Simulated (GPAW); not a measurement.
Runs of GPAW 26.7.0 on AlN. Symmetry: Fm-3m, No. 225, cubic system. The conventional cell has a = 4.069 Å, b = 4.069 Å, c = 4.069 Å, α = 90.00°, β = 90.00°, γ = 90.00°. Al (site symmetry m-3m) is surrounded by 6 N at 2.03 Å. N (site symmetry m-3m) has 6 Al at 2.03 Å as nearest neighbours. Measurements of this composition are mostly on another form, of space group No. 186.

```tsv
task	level	cell	k mesh	cutoff (eV)	smearing	maxiter	optimizer	fmax	max steps	convergence	mesh quality	gap on the mesh (eV)	pressure (GPa)	relaxed volume (Å³/atom)
relaxation of cell and atoms	revPBE	relaxed	11 × 11 × 11	800	fermi-dirac 0.05 eV	150	BFGS	0.02 eV/Å	60	density=1e-05 forces=0.0001	not flagged	(a)	0.0	8.58
relaxation of cell and atoms	revPBE+D3(BJ)	relaxed	11 × 11 × 11	800	fermi-dirac 0.05 eV	150	BFGS	0.02 eV/Å	60	density=1e-05 forces=0.0001	not flagged	4.97	0.2	8.15
relaxation of cell and atoms	revPBE+D4	relaxed	11 × 11 × 11	800	fermi-dirac 0.05 eV	150	BFGS	0.02 eV/Å	60	density=1e-05 forces=0.0001	not flagged	(b)	0.3	8.12
single point	LDA	as given	9 × 9 × 9	650	fermi-dirac 0.05 eV	120	-	-	-	default	not flagged	4.44	-14.7	-
```

Alike in all rows: potentials or basis the program's PAW data sets (release 1.2.1) made for this functional, pw; no spin polarisation.

**Question.** Estimate the missing entries.

**Answer.** (a) 4.48; (b) 5.01.

Caveats: an odd mesh through Γ misses points on the zone boundary, where band edges often lie; the real-space grid changes only in steps as the cell moves (some runs); the cutoff is short for stress and forces, so pressures can be off by a GPa or more (some runs).

Runs at the PBE level aren't shown here.

Wall-clock times with 2 atoms in the input: LDA single point, 6.9 s; revPBE+D3(BJ) cell relaxation, 21 s; revPBE cell relaxation, 21 s; revPBE+D4 cell relaxation, 51 s. They ran on one thread of Arm Neoverse V1 or Arm Neoverse V2. The times give a sense of scale, and aren't a controlled comparison. The hosts were shared with other jobs.
